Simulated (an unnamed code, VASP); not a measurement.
## Two plane-wave programs on Ni3Ge

Contents of INCAR:

```
PREC = Accurate
ENCUT = 520
EDIFF = 1E-7
ISMEAR = -1
SIGMA = 0.05
LREAL = False
LASPH = True
NELM = 100
ALGO = Normal
ISIF = 2
LWAVE = False
LCHARG = False
ISPIN = 2
MAGMOM = 0 1 1 1
LORBIT = 11
LMAXMIX = 4
GGA = PE
NBANDS = 34
```

The input KPOINTS:

```
Automatic mesh
0
Gamma
  8 8 8
```

The input POSCAR:

```
Ni3Ge
1.0
    3.5303341067      0.0000000000      0.0000000000
    0.0000000000      3.5303341067      0.0000000000
    0.0000000000      0.0000000000      3.5303341067
Ge Ni
1 3
Direct
    0.0000000000      0.0000000000      0.0000000000
    0.5000000000      0.5000000000      0.0000000000
    0.0000000000      0.5000000000      0.5000000000
    0.5000000000      0.0000000000      0.5000000000
```

input.yaml

```yaml
crystal:
  lattice:
    - [3.5303341067, 0.0, 0.0]
    - [0.0, 3.5303341067, 0.0]
    - [0.0, 0.0, 3.5303341067]
  atoms:
    - { symbol: Ge, position: [0.0, 0.0, 0.0] }
    - { symbol: Ni, position: [0.5, 0.5, 0.0], spin: 1.0 }
    - { symbol: Ni, position: [0.0, 0.5, 0.5], spin: 1.0 }
    - { symbol: Ni, position: [0.5, 0.0, 0.5], spin: 1.0 }
hamiltonian:
  xc: pbe
  pseudopotentials: { kind: paw }
magnetization:
  spin_polarized: true
kpoints:
  mp_grid: { grid: [8, 8, 8] }
scf:
  occupations: { method: fermi_dirac, width: 0.05 }
output:
  forces: true
  stress: true
  eigenvalues: true
```

The cell comes from a database or a generator and needn't be the stable form of this composition.

Alike in both runs: task single point; functional PBE; k mesh 8 × 8 × 8; occupations fermi-dirac, width 0.05 eV; collinear spin, ferromagnetic start.

|  | VASP | unnamed code |
| --- | --- | --- |
| version | VASP 6.6.1 | unnamed code |
| potentials or method | VASP PAW PBE potentials, release 64 (Ge_d, Ni) | unnamed-code PAW |
| plane-wave cutoff (eV) | 520 | 420 |
| valence electrons in the cell | 44 | 68 |

```csv
,VASP,unnamed code,unnamed code less VASP
gap on the k mesh at the Fermi level (eV),none,none,-
pressure (GPa),8.6,8.5,-0.16
net moment per atom (μB),0.00,0.00,0.000
```

A gap of «none» marks a metal or a gap that the smearing closes. The two sets of potentials don't hold the same shells in valence.

Caveats: the starting moments weren't kept (unnamed code).

Run times:

|  | VASP | unnamed code |
| --- | --- | --- |
| wall time | not given | 10 s |
| run on | 1 core | 2 threads |
| processor | Intel Xeon Platinum 8488C (Sapphire Rapids) | Arm Neoverse N1 |
| launch command | `mpirun -np 1 vasp_std > vasp.out` | `dft run input.yaml --threads 2 --pin off --max-ram 5120MiB --backend cpu --events-out ev --progress --plain --runs-dir out` |

Each run was timed once on a shared host, so it is rough. A time includes anything else that the run computed. The unnamed code was a development build.
